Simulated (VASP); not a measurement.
# VN (Fm-3m) in VASP: a series of runs, part 2 of 2

VASP 6.6.1. The steps go on from the part before.

## 4. Relaxation of cell and atoms, PBE

File INCAR:

```
SYSTEM = VN
PREC = Accurate
ENCUT = 600
EDIFF = 1E-6
ISMEAR = 1
SIGMA = 0.1
LREAL = .FALSE.
LASPH = .TRUE.
NELM = 80
ALGO = Normal
ISIF = 3
LWAVE = .FALSE.
LCHARG = .FALSE.
GGA = PE
IBRION = 2
NSW = 90
EDIFFG = -0.01
```

File KPOINTS:

```
regular mesh
0
G
  16 16 16
  0 0 0
```

File POSCAR:

```
VN
1.0
    0.0000000000      2.0640000000      2.0640000000
    2.0640000000      0.0000000000      2.0640000000
    2.0640000000      2.0640000000      0.0000000000
V N
1 1
Direct
    0.0000000000      0.0000000000      0.0000000000
    0.5000000000      0.5000000000      0.5000000000
```

Potentials or basis: VASP PAW PBE potentials, release 64 (V_sv, N).

Started as:

```sh
> cat potpaw_PBE.64/V_sv/POTCAR potpaw_PBE.64/N/POTCAR > POTCAR
> mpirun -np 1 vasp_std > vasp.out
```

OUTCAR:

```text
SYSTEM = VN
   PREC = Accurate
   ENCUT = 600
   EDIFF = 1E-6
   ISMEAR = 1
   LREAL = .FALSE.
   LASPH = .TRUE.
   NELM = 80
   ISIF = 3
   GGA = PE
   IBRION = 2
   NSW = 90
   EDIFFG = -0.01

 ion  position               nearest neighbor table
   1  0.000  0.000  0.000-   2 2.06   2 2.06   2 2.06   2 2.06   2 2.06   2 2.06
   2  0.500  0.500  0.500-   1 2.06   1 2.06   1 2.06   1 2.06   1 2.06   1 2.06

  LATTYP: Found a face centered cubic cell.
 ALAT       =     4.1280000000

  Lattice vectors:

 A1 = (   0.0000000000,   2.0640000000,   2.0640000000)
 A2 = (   2.0640000000,   0.0000000000,   2.0640000000)
 A3 = (   2.0640000000,   2.0640000000,   0.0000000000)

Analysis of symmetry for initial positions (statically):
=====================================================================
 Subroutine PRICEL returns:
 Original cell was already a primitive cell.

 Routine SETGRP: Setting up the symmetry group for a
 face centered cubic supercell.

 Subroutine GETGRP returns: Found 48 space group operations
 (whereof 48 operations were pure point group operations)
 out of a pool of 48 trial point group operations.

The static configuration has the point symmetry O_h .

Analysis of symmetry for dynamics (positions and initial velocities):
=====================================================================
 Subroutine PRICEL returns:
 Original cell was already a primitive cell.

 Routine SETGRP: Setting up the symmetry group for a
 face centered cubic supercell.

 Subroutine GETGRP returns: Found 48 space group operations
 (whereof 48 operations were pure point group operations)
 out of a pool of 48 trial point group operations.

The dynamic configuration has the point symmetry O_h .

 Subroutine INISYM returns: Found 48 space group operations
 (whereof 48 operations are pure point group operations),
 and found     1 'primitive' translations

----------------------------------------------------------------------------------------

                                     Primitive cell

  volume of cell :      17.5857

  direct lattice vectors                    reciprocal lattice vectors
     0.000000000  2.064000000  2.064000000    -0.242248062  0.242248062  0.242248062
     2.064000000  0.000000000  2.064000000     0.242248062 -0.242248062  0.242248062
     2.064000000  2.064000000  0.000000000     0.242248062  0.242248062 -0.242248062

  length of vectors
     2.918936793  2.918936793  2.918936793     0.419585951  0.419585951  0.419585951

  position of ions in fractional coordinates (direct lattice)
     0.000000000  0.000000000  0.000000000
     0.500000000  0.500000000  0.500000000

  ion indices of the primitive-cell ions
   primitive index   ion index
                 1           1
                 2           2

----------------------------------------------------------------------------------------

 KPOINTS: regular mesh

Automatic generation of k-mesh.
 Grid dimensions read from file:
 generate k-points for:   16   16   16

 Generating k-lattice:

  Cartesian coordinates                     Fractional coordinates (reciprocal lattice)
[... 47 lines left out ...]
   ions per type =               1   1
   NGX,Y,Z   is equivalent  to a cutoff of  13.67, 13.67, 13.67 a.u.
   NGXF,Y,Z  is equivalent  to a cutoff of  27.34, 27.34, 27.34 a.u.
 SYSTEM =  VN
   PREC   = accura    normal or accurate (medium, high low for compatibility)
   ISTART =      0    job   : 0-new  1-cont  2-samecut
   ICHARG =      2    charge: 1-file 2-atom 10-const
   ISPIN  =      1    spin polarized calculation?
   LNONCOLLINEAR =      F non collinear calculations
   LSORBIT =      F    spin-orbit coupling
   LASPH  =      T    aspherical Exc in radial PAW
   ENCUT  =  600.0 eV  44.10 Ry    6.64 a.u.   5.83  5.83  5.83*2*pi/ulx,y,z
   NELM   =     80;   NELMIN=  2; NELMDL= -5     # of ELM steps
   EDIFF  = 0.1E-05   stopping-criterion for ELM
   LREAL  =      F    real-space projection
   EDIFFG = -.1E-01   stopping-criterion for IOM
   NSW    =     90    number of steps for IOM
   IBRION =      2    ionic relax: 0-MD 1-quasi-New 2-CG
   NFREE  =      1    steps in history (QN), initial steepest desc. (CG)
   ISIF   =      3    stress and relaxation
   ISYM   =      2    0-nonsym 1-usesym 2-fastsym
   POTIM  = 0.5000    time-step for ionic-motion
   TEBEG  =    0.0;   TEEND  =   0.0 temperature during run
   PSTRESS=    0.0 pullay stress
   NELECT =      18.0000    total number of electrons
   NUPDOWN=      -1.0000    fix difference up-down
   EMIN   =  10.00;   EMAX   =-10.00  energy-range for DOS
   EFERMI =   0.00;   METHOD = LEGACY
   ISMEAR =     1;   SIGMA  =   0.10  broadening in eV -4-tet -1-fermi 0-gaus
   EFERMI_NEDOS =   21; number of points for ismear=-14 and -15
   IALGO  =     38    algorithm
   IMIX   =      4    mixing-type and parameters
     AMIX     =   0.40;   BMIX     =  1.00
     AMIX_MAG =   1.60;   BMIX_MAG =  1.00
  volume/ion in A,a.u.               =       8.79        59.34
  Fermi-wavevector in a.u.,A,eV,Ry     =   1.649856  3.117775 37.035385  2.722024
  Thomas-Fermi vector in A             =   2.738904
   LORBIT       =      0    0 simple, 1 ext, 2 COOP (PROOUT), +10 PAW based schemes
   GGA     = PE    functional components
   LHFCALC =     F    Hartree Fock is set to
   AEXX    =    0.0000 exact exchange contribution
   IVDW    =     0    specifies the selected vdW correction
   LEPSILON=     F    determine dielectric tensor
   LRPA    =     F    only Hartree local field effects (RPA)
 conjugate gradient relaxation of ions
 non-spin polarized calculation
 Methfessel and Paxton  Order N= 1 SIGMA  =   0.10
  energy-cutoff  :      600.00
  volume of cell :       17.59
 maximum number of plane-waves:       604
   NGX = 11   NGY = 11   NGZ = 11

--------------------------------------- Ionic step        1  -------------------------------------------

 number of electron      18.0000004 magnetization

 Free energy of the ion-electron system (eV)
  ---------------------------------------------------
  ext. energy  EPLUGINS =         0.00000000
  ---------------------------------------------------
  free energy    TOTEN  =       -19.30254969 eV

  energy without entropy =      -19.30237568  energy(sigma->0) =      -19.30249169

------------------------ aborting loop because EDIFF is reached ----------------------------------------

  FORCE on cell =-STRESS in cart. coord.  units (eV):
  Direction    XX          YY          ZZ          XY          YZ          ZX
  --------------------------------------------------------------------------------------
  -------------------------------------------------------------------------------------
  Total       -0.2242636     -0.2242636     -0.2242636      0.0000000      0.0000000      0.0000000
  in kB      -20.4319711    -20.4319711    -20.4319711      0.0000000      0.0000000      0.0000000
  external PRESSURE =     -20.4319711 kB  Pullay stress =       0.0000000 kB
[... 59 lines left out ...]
--------------------------------------- Ionic step        3  -------------------------------------------

 number of electron      18.0000005 magnetization

 Free energy of the ion-electron system (eV)
  ---------------------------------------------------
  ext. energy  EPLUGINS =         0.00000000
  ---------------------------------------------------
  free energy    TOTEN  =       -19.30328349 eV

  energy without entropy =      -19.30310912  energy(sigma->0) =      -19.30322537

 E-fermi :  12.0234     XC(G=0): -13.6151

 val. band max:       11.9924664760   @ k =   0.3125   0.0625   0.0000
 cond. band min:      12.0299163465   @ k =  -0.4375   0.1875   0.0000
 fundamental gap:      0.0374498706
 Fermi energy:        12.0234008172

 k-point     1 :       0.0000    0.0000    0.0000
  band No.  band energies     occupation
      1     -53.4420      2.00000
      2     -27.0753      2.00000
      3     -27.0753      2.00000
      4     -27.0753      2.00000
      5      -5.9939      2.00000
      6       9.7549      2.00000
      7       9.7549      2.00000
      8       9.7549      2.00000
      9      10.4540      2.00000
     10      10.4540      2.00000
     11      10.4540      2.00000
     12      11.5207      2.00000
     13      11.5207      2.00000
[... 354 lines left out ...]
  band No.  band energies     occupation
      1     -53.4347      2.00000
      2     -27.1218      2.00000
      3     -27.0879      2.00000
      4     -27.0765      2.00000
      5      -5.7834      2.00000
      6       8.4799      2.00000
      7       8.6840      2.00000
      8       8.9962      2.00000
      9      10.5643      2.00000
     10      10.9970      2.00000
     11      11.0888      2.00000
     12      12.0894      0.10999
     13      12.8273     -0.00000

 [... further k-points ...]
[... 5 lines left out ...]
  --------------------------------------------------------------------------------------
  -------------------------------------------------------------------------------------
  Total        0.0004089      0.0004089      0.0004089      0.0000000     -0.0000000      0.0000000
  in kB        0.0374962      0.0374962      0.0374962      0.0000000     -0.0000000      0.0000000
  external PRESSURE =       0.0374962 kB  Pullay stress =       0.0000000 kB
[... 17 lines left out ...]
  FREE ENERGIE OF THE ION-ELECTRON SYSTEM (eV)
  ---------------------------------------------------
  free  energy   TOTEN  =       -19.3032834939 eV

  energy  without entropy=      -19.3031091235  energy(sigma->0) =      -19.30322537

 reached required accuracy - stopping structural energy minimisation
```

CONTCAR:

```text
VN
   1.00000000000000
     0.0000000000000000    2.0595729705825412    2.0595729705825412
     2.0595729705825412   -0.0000000000000000    2.0595729705825412
     2.0595729705825412    2.0595729705825412    0.0000000000000000
  V               N
     1     1
Direct
     0.0000000000000000    0.0000000000000000    0.0000000000000000
     0.5000000000000000    0.5000000000000000    0.5000000000000000

  0.00000000E+00  0.00000000E+00  0.00000000E+00
  0.00000000E+00  0.00000000E+00  0.00000000E+00
```

Wall time 43 s (1 thread of Intel Xeon 6975P-C (Granite Rapids), shared host); peak memory 0.17 GiB.

Results:

```yaml
Free_energy: -19.3033 eV
Relaxed_volume: 8.74 Å³/atom
Relaxed_cell: a = 2.913 Å, b = 2.913 Å, c = 2.913 Å, α = 60.00°, β = 60.00°, γ = 60.00°
Space_group_after_relaxing_to_0.05_Å: Fm-3m (No. 225)
Energy_gained_by_relaxing: 0.4 meV/atom
Ionic_steps: 3
Pressure_after_relaxing: 0.0 GPa
```

The path:
```
step  energy change (eV)  largest force (eV/Å)  pressure (GPa)  volume (Å³)
   1              0.0000                0.0000           -2.04        17.59
   2              0.0009                0.0000            3.01        17.30
   3             -0.0007                0.0000            0.00        17.47
```

Final structure:
```yaml
crystal:
  lattice:
    - [0.00000, 2.05957, 2.05957]
    - [2.05957, 0.00000, 2.05957]
    - [2.05957, 2.05957, 0.00000]
  atoms:
    - { symbol: V, position: [0.00000, 0.00000, 0.00000] }
    - { symbol: N, position: [0.50000, 0.50000, 0.50000] }
```

Levels at points of the mesh, in eV from the Fermi level:
| k point | band 7 | band 8 | band 9 | band 10 | band 11 | band 12 |
| --- | --- | --- | --- | --- | --- | --- |
| (0.00, 0.00, 0.00) | -2.27 | -2.27 | -1.57 | -1.57 | -1.57 | -0.50 |
| (0.50, 0.00, 0.00) | -6.13 | -6.13 | 0.56 | 0.56 | 1.43 | 4.97 |
| (0.50, 0.50, 0.00) | -3.86 | -3.70 | -3.70 | 0.47 | 1.18 | 1.18 |

Caveat: the bands computed are all filled at some k points, so no gap is given; the run has no spin polarisation.

## 5. Relaxation of cell and atoms, PBE

This run uses another cell than the first one, of 8.74 Å³/atom, 0.994 times its volume.

INCAR, as its differences from that of step 4:

```diff
@@ -3,3 +3,3 @@
 ENCUT = 600
-EDIFF = 1E-6
+EDIFF = 1E-7
 ISMEAR = 1
@@ -16,2 +16,2 @@
 NSW = 90
-EDIFFG = -0.01
+EDIFFG = -0.005
```

KPOINTS is that of step 4.

File POSCAR:

```
VN                                      
1.0
    0.0000000000      2.0595729706      2.0595729706
    2.0595729706     -0.0000000000      2.0595729706
    2.0595729706      2.0595729706      0.0000000000
  V               N             
     1     1
Direct
     0.0000000000000000    0.0000000000000000    0.0000000000000000
     0.5000000000000000    0.5000000000000000    0.5000000000000000
```

Started as:

```sh
> cat potpaw_PBE.64/V_sv/POTCAR potpaw_PBE.64/N/POTCAR > POTCAR
> mpirun -np 1 vasp_std > vasp.out
```

It took 20 s on 1 thread of Intel Xeon 6975P-C (Granite Rapids), shared host; peak memory 0.17 GiB.

The run converged. Its results:

```
Free energy             : -19.3030 eV
Pressure after relaxing : 0.0 GPa
```

Final structure:
```cif
data_structure
_symmetry_space_group_name_H-M 'P 1'
_symmetry_Int_Tables_number 1
_cell_length_a 2.9127
_cell_length_b 2.9127
_cell_length_c 2.9127
_cell_angle_alpha 60.000
_cell_angle_beta 60.000
_cell_angle_gamma 60.000
_cell_volume 17.47
loop_
_atom_site_label
_atom_site_type_symbol
_atom_site_fract_x
_atom_site_fract_y
_atom_site_fract_z
_atom_site_occupancy
V1 V 0.00000 0.00000 0.00000 1
N1 N 0.50000 0.50000 0.50000 1
```

Levels at points of the mesh, in eV from the Fermi level:
```csv
k point,band 6,band 7,band 8,band 9,band 10,band 11,band 12,band 13
"(0.00, 0.00, 0.00)",-2.27,-2.27,-2.27,-1.57,-1.57,-1.57,-0.50,-0.50
"(0.50, 0.00, 0.00)",-8.94,-6.13,-6.13,0.56,0.56,1.43,4.97,4.97
"(0.50, 0.50, 0.00)",-6.71,-3.86,-3.70,-3.70,0.47,1.18,1.18,2.66
```

Caveat: the relaxation stopped at its first step, so nothing moved; the bands computed are all filled at some k points, so no gap is given; the run has no spin polarisation.
